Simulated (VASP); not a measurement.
A run of VASP 6.6.1 is set up as follows.

File INCAR:

```
SYSTEM = NaS
PREC     = Accurate       ! precision mode
ENCUT    = 520            ! plane-wave cutoff, eV
EDIFF    = 1E-6           ! SCF threshold, eV
ISMEAR   = -1             ! smearing method
SIGMA    = 0.011          ! smearing width, eV
LREAL    = .False.        ! projectors in reciprocal space
LASPH    = .True.         ! aspherical terms in the spheres
NELM     = 150            ! most SCF steps
ALGO     = Normal         ! electronic algorithm
ISIF     = 2              ! what is computed and relaxed
LWAVE    = .False.        ! write WAVECAR
LCHARG   = .False.        ! write CHGCAR
ISPIN    = 2              ! spin polarisation
MAGMOM   = 0 0.89         ! initial moments
LORBIT   = 11             ! projections on sites
GGA      = PE             ! functional
NELECT   = 11.0         
NBANDS   = 18             ! bands
```

The input KPOINTS:

```
Automatic mesh
0
Gamma
  4 4 4
  0 0 0
```

File POSCAR:

```
NaS
1.0
    0.0000000000      2.8699900000      2.8699900000
    2.8699900000      0.0000000000      2.8699900000
    2.8699900000      2.8699900000      0.0000000000
Na S
1 1
Direct
    0.0000000000      0.0000000000      0.0000000000
    0.5000000000      0.5000000000      0.5000000000
```

Potentials or basis: VASP PAW PBE potentials, release 64 (Na_pv, S).

Launch:

```bash
$ cat potpaw_PBE.64/Na_pv/POTCAR potpaw_PBE.64/S/POTCAR > POTCAR
$ mpirun -np 1 vasp_std > vasp.out
```

Problem. Estimate the band gap on the k mesh.

Solution. 1.35 eV, indirect (least direct gap 1.56 eV).

Problem. Estimate the site moments.

Solution. Na +0.02; S +1.76 μB.

Caveat: the k mesh is coarse (spacing up to 0.47 Å⁻¹), so the values aren't converged; the cell carries a net charge on a neutralising background, which shifts energy and pressure; the cell is charged against a uniform background, so pressure and absolute levels hang on convention. A k mesh can miss the band edges.

The PBE single point behind this (2 atoms in its input) took 22 s on one MPI rank of Intel Xeon Platinum 8259CL (Skylake/Cascade Lake). The host was shared with other jobs.
